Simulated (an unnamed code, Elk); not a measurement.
## Where the states of TaRu lie

```cif
data_structure
_symmetry_space_group_name_H-M 'P4/mmm'
_symmetry_Int_Tables_number 123
_cell_length_a 3.0530
_cell_length_b 3.0530
_cell_length_c 3.3890
_cell_angle_alpha 90.000
_cell_angle_beta 90.000
_cell_angle_gamma 90.000
_cell_volume 31.59
loop_
_atom_site_label
_atom_site_type_symbol
_atom_site_symmetry_multiplicity
_atom_site_Wyckoff_symbol
_atom_site_fract_x
_atom_site_fract_y
_atom_site_fract_z
_atom_site_occupancy
Ta1 Ta 1 d 0.50000 0.50000 0.50000 1
Ru1 Ru 1 a 0.00000 0.00000 0.00000 1
```

The runs use the primitive cell with vectors (3.053, 0.000, 0.000), (0.000, 3.053, 0.000), (0.000, 0.000, 3.389) Å, to which the k mesh refers.

The cell is COD entry 1523017, as deposited and not checked against the literature; nothing was relaxed.

Spin polarisation is left out, and whether a magnetic state lies lower isn't shown here.

Spin–orbit coupling is left out, though it moves levels of the heavy atoms by tenths of an eV or more.

The calculation used Elk 11.2.3 with local patches, DFT, PBE, all-electron APW+lo, Dirac cores, scalar-relativistic bands.

The runs use a Γ-centred 9×9×9 k mesh, Fermi–Dirac smearing of 0.0272 eV, R·Kmax = 8 on the mean sphere radius, lmax = 10, no spin polarisation; the unnamed code's LAPW agrees with Elk's plain run of this crystal in finding no gap (where the two part, Elk's levels and gaps are left out).

Problem. Where is the centre of the filled Ru d states between -15 eV and the top of the filled states?

Solution. -3.10 eV from the Fermi level.

Problem. Tabulate the density of states.

Solution. States per eV and cell, averaged over 0.6 eV, from -5.5 to 3.5 eV, with energies (bin centres) from the Fermi level; empty bins are left out. The partial columns, the largest 5 alone, are parts inside the muffin-tin spheres by angular momentum, or the part between the spheres (interstitial), summed over atoms of an element.
| E (eV) | total | Ru d | Ta d | interstitial | Ta p | Ru p |
| --- | --- | --- | --- | --- | --- | --- |
| -5.3 | 1.95 | 0.60 | 0.29 | 0.76 | 0.03 | 0.03 |
| -4.8 | 2.52 | 0.93 | 0.45 | 0.90 | 0.05 | 0.03 |
| -4.2 | 2.19 | 0.95 | 0.41 | 0.68 | 0.05 | 0.03 |
| -3.6 | 3.01 | 1.55 | 0.52 | 0.80 | 0.07 | 0.04 |
| -3.0 | 2.66 | 1.42 | 0.45 | 0.65 | 0.06 | 0.04 |
| -2.4 | 3.40 | 1.74 | 0.52 | 0.88 | 0.10 | 0.09 |
| -1.9 | 2.12 | 1.04 | 0.29 | 0.58 | 0.08 | 0.08 |
| -1.3 | 0.82 | 0.38 | 0.11 | 0.23 | 0.04 | 0.04 |
| -0.7 | 0.76 | 0.30 | 0.19 | 0.20 | 0.02 | 0.02 |
| -0.1 | 1.90 | 0.75 | 0.62 | 0.40 | 0.03 | 0.05 |
| 0.5 | 2.63 | 1.02 | 1.00 | 0.48 | 0.02 | 0.05 |
| 1.0 | 2.33 | 0.87 | 0.90 | 0.42 | 0.04 | 0.06 |
| 1.6 | 2.50 | 0.82 | 1.06 | 0.46 | 0.05 | 0.06 |
| 2.2 | 1.38 | 0.34 | 0.71 | 0.24 | 0.03 | 0.03 |
| 2.8 | 1.10 | 0.21 | 0.66 | 0.17 | 0.01 | 0.02 |
| 3.3 | 1.56 | 0.31 | 0.99 | 0.20 | 0.02 | 0.02 |

Wall-clock with 2 atoms in the input: unnamed code, 1.7 min on one thread of Arm Neoverse V1. The hosts were shared with other jobs. The unnamed code was a development build.
